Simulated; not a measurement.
MnPt:

```xyz
2
Lattice="2.8300 0.0000 0.0000 0.0000 2.8300 0.0000 0.0000 0.0000 3.6600" Properties=species:S:1:pos:R:3 pbc="T T T"
Pt    1.4150    1.4150    1.8300
Mn    0.0000    0.0000    0.0000
```

Base run:

```yaml
Program: an electronic-structure code
Functional: PBE
Potentials_or_basis: built-in PAW
Cutoff: "420 eV (not typed: the program's choice for these potentials)"
k_mesh: 9 × 9 × 7
Occupations: fermi-dirac, width 0.05 eV
Spin: collinear spin, ferromagnetic start
Starting_moments: "[0.0, 4.0] μB"
```

Its results: band gap on the k mesh none (metal or under the smearing width); pressure 4.4 GPa.

Problem. The run is repeated on the same cell with these changes: spin from collinear spin, ferromagnetic start to no spin polarisation. What comes out?

Solution. Band gap on the k mesh none (metal or under the smearing width); pressure -20.4 GPa.

Timing: of two timed runs behind this (PBE single point; inputs of 2 atoms), the shorter needed 1.5 s of wall time and the longer 4.1 s, on 2 threads of Arm Neoverse V2. The hosts were shared, so the times are rough. The program was a development build.
